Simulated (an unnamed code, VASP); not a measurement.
# Ni in VASP and in the unnamed code

```xyz
1
Lattice="0.0000 1.7619 1.7619 1.7619 0.0000 1.7619 1.7619 1.7619 0.0000" Properties=species:S:1:pos:R:3 pbc="T T T"
Ni    0.0000    0.0000    0.0000
```

Alike in both runs: task relaxation of cell and atoms; functional PBE; k mesh 15 × 15 × 15; occupations fermi-dirac, width 0.1 eV; no spin polarisation.

|  | VASP | unnamed code |
| --- | --- | --- |
| version | VASP 6.6.1 | unnamed code |
| potentials or method | VASP PAW PBE potentials, release 64 (Ni) | plane waves (420 eV) with PAW, scalar-relativistic |
| plane-wave cutoff (eV) | 600 | 420 |
| valence electrons in the cell | 10 | 18 |

|  | VASP | unnamed code | unnamed code less VASP |
| --- | --- | --- | --- |
| relaxed volume (Å³/atom) | 10.85 | 10.85 | +0.006 |
| relaxed cell length with the largest relative difference (Å) | 2.485 | 2.485 | +0.0004 |

The two sets of potentials don't hold the same shells in valence.

Caveats: the run has no spin polarisation. Spin polarisation is off, so any magnetic state and its effect on volume and gap are missing.
